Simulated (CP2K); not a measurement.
# SnSeS under changes of volume

One of the cells (25.975 Å³/atom); the others are scaled copies at fixed shape and fractional positions:

```
CELL_PARAMETERS angstrom
3.76020 0.00000 0.00000
-1.88010 3.25643 0.00000
0.00000 0.00000 6.36403
ATOMIC_POSITIONS crystal
Sn 0.33333 0.66667 0.00765
Se 0.00000 0.00000 0.75771
S 0.66667 0.33333 0.23464
```

The cell comes from a database or a generator and needn't be the stable form of this composition.

* Program: CP2K 2026.2
* Functional: PBE
* Potentials or basis: POTENTIAL_UZH Sn GTH-PBE-q4, Se GTH-PBE-q6, S GTH-PBE-q6; TZVP-MOLOPT-PBE-GTH basis
* Density cutoff: 6123 eV
* k mesh: 8 × 8 × 4
* Occupations: fermi-dirac, width 0.05 eV
* Spin: no spin polarisation

```csv
volume (Å³/atom),energy over the lowest point (meV/atom),pressure (GPa),gap on the mesh (eV),largest force (eV/Å)
24.417,?,?,?,?
24.936,43.42,6.5,1.06,0.912
25.456,25.20,4.8,1.03,0.703
25.975,12.26,3.2,0.99,0.510
26.495,4.06,1.8,0.96,0.332
27.015,0.12,0.6,0.92,0.167
27.534,0.00,-0.5,0.89,0.107
```

**Question.** What does the run at 24.417 Å³/atom give?

**Answer.** Energy over the lowest point 67.54 meV/atom; pressure 8.4 GPa; gap on the mesh 1.10 eV; largest force 1.138 eV/Å.

Worked out: A Birch-Murnaghan fit of order 3 (a polynomial in V^(-2/3)) to the other rows has its minimum at 27.29 Å³/atom with B0 = V·E''(V) = 59 GPa and B' = 4.6 at fixed shape and positions, which overstates the stiffness. It gives 67.49 meV/atom at 24.417 Å³/atom, against the run's 67.54, and -dE/dV = 8.4 GPa, against 8.4. A straight line through the other rows of the gap, of slope -1.74 eV per unit of ln V, extrapolates to 1.10 eV, against the run's 1.10.

Energies are extrapolated to zero smearing.

Caveats: spin-orbit coupling is left out, which moves the levels of the heavy elements; this functional lacks dispersion, which binds the layers, so the pressure and a relaxed spacing across them are unreliable; the basis of atomic orbitals isn't converged, which shifts pressures, moduli and gaps; forces of over 1 eV/Å show positions far from the minimum, so gaps and moduli don't describe the material at rest (some runs).

A mesh can miss the band edges.

Run times: 7 timed runs behind this (PBE single point; inputs of 3 atoms) needed 11 to 15 s of wall time each (median 13 s), on one thread of Arm Neoverse V2. Launch command: `OMP_NUM_THREADS=1 cp2k.psmp -i snses_eos.inp -o snses_eos.out`. The hosts were shared with other jobs.
